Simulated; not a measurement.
Input for the program (plane-wave DFT), ZrNb:

```yaml
crystal:
  lattice:
    - [1.720188, -2.439556, 0.0]
    - [1.720188, 2.439556, 0.0]
    - [0.0, 0.0, 4.869488]
  atoms:
    - { symbol: Zr, position: [0.5, 0.5, 0.5], spin: -2.0 }
    - { symbol: Nb, position: [0.0, 0.0, 0.0], spin: -2.0 }
basis:
  ecutwfc: 630
kpoints:
  mp_grid: { kspacing: 0.61 }
hamiltonian:
  xc: pbe
scf:
  occupations: { method: gaussian, width: 0.1 }
  lower_state_search: "off"
  convergence: { dr2_threshold: "1e-13 eV" }
output:
  forces: false
  stress: true
  eigenvalues: true
  populations: true
magnetization:
  spin_polarized: true
```

Command:

```bash
dft run input.yaml --threads 1 --pin off --max-ram 1331MiB --backend cpu --events-out ev --progress --plain --runs-dir out
```

Output, shortened (HF is the Harris–Foulkes energy, dr2 the density residual in eV):

```text
Pseudopotential: Zr, paw, valence charge 12, recommended cutoff 420 eV (normal)
Pseudopotential: Nb, paw, valence charge 13, recommended cutoff 420 eV (normal)
Crystal: 2 atoms, lattice volume = 40.870 Å³
Basis set: ecut = 630 eV, 1429 PW (Γ)
Bands: 19, of which v1, the nominal top of the filled ones, is band 13 counted from 1 (12 counted from 0)
Symmetry: 8 space group operations
Space group: Cmmm (ITA 65), of the structure as read, at distance tolerance 3.4e-5 Å
k-points: 14 of 48
Initial density: superposition of atomic densities
Starting moments: Σ|m| = 4 μB on 2 of 2 sites
SCF iter   1: HF=-8736.544909 eV  Δρ=1.02e-1 (↑6.74e-2 ↓1.02e-1) dr2=1.03e1  dr2_m=2.03e0  M=-1.347 μB ∫|m|=1.347 μB
SCF iter   2: HF=-8735.791821 eV  Δρ=6.83e-2 (↑4.35e-2 ↓6.83e-2) dr2=2.08e0  dr2_m=1.01e0  M=-1.343 μB ∫|m|=1.343 μB
SCF iter   3: HF=-8735.627116 eV  Δρ=4.09e-2 (↑3.54e-2 ↓4.09e-2) dr2=1.86e-1  dr2_m=5.18e-1  M=-1.278 μB ∫|m|=1.278 μB
SCF iter   4: HF=-8735.714768 eV  Δρ=3.03e-2 (↑3.03e-2 ↓2.74e-2) dr2=4.27e-2  dr2_m=3.05e-1  M=-1.071 μB ∫|m|=1.071 μB
   ...
SCF iter  25: HF=-8735.901261 eV  Δρ=9.54e-8 (↑5.03e-8 ↓9.54e-8) dr2=8.09e-12  dr2_m=1.52e-12  M=0.000 μB ∫|m|=0.000 μB (applied; sched 1.00e-12)
SCF iter  26: HF=-8735.901261 eV  Δρ=1.99e-8 (↑1.99e-8 ↓1.71e-8) dr2=2.08e-13  dr2_m=8.49e-14  M=0.000 μB ∫|m|=0.000 μB (applied; sched 1.00e-12)
SCF iter  27: F=-8735.901261 eV  HF=-8735.901261 eV  Δρ=5.87e-9 (↑5.87e-9 ↓4.65e-9) dr2=6.15e-14  dr2_m=6.88e-15  M=0.000 μB ∫|m|=0.000 μB
WARN: the starting moments were not kept: the SCF closed with an absolute magnetisation of 1.7e-7 μB, where they sum to 4 μB in size (2 sites). That is at most 0.1 of that sum. Measured as dr2_m measures the in/out step, that magnetisation stands 2.7e-15 eV from none, at or under the dr2_threshold of 1.0e-13 eV: it is no larger than a step whose dr2_m would equal this threshold. The system may hold no moment …
SCF 1 converged in 27 iterations: F = -8735.901261 eV  dr2 = 6.15e-14
SCF converged after 27 iterations
Magnetization: 0.0000 μB (12.5000 up, 12.5000 down)
Absolute magnetization: 0.0000 μB (∫|ρ↑−ρ↓|, with the PAW one-centre terms)
Per-site moments (μB) at R_I (Å): [(2.7328e-8, 1.2297), (1.0233e-8, 1.2297)]
Free energy (F): -8735.901261 eV
E sigma→0 (E₀):  -8735.891055 eV
Entropy (-TS):   -0.020413 eV (-10.206 meV/atom)
Fermi energy:    15.593318 eV
--- Stress (GPa, compression-positive) ---
        0.492236       0.000000       0.000000
        0.000000       2.327862       0.000000
        0.000000       0.000000      -2.101903
  P = ⅓ Tr σ = 0.2394 GPa (2.394 kbar)
```

These settings were drawn at random to show what each does; none of the numbers is a converged property of the crystal. The starting moments weren't kept.

Cost: of two timed runs behind this (PBE single point; inputs of 2 atoms), the shorter needed 3 s of wall time and the longer 12 s, on one thread (processor not recorded). The program was a development build.
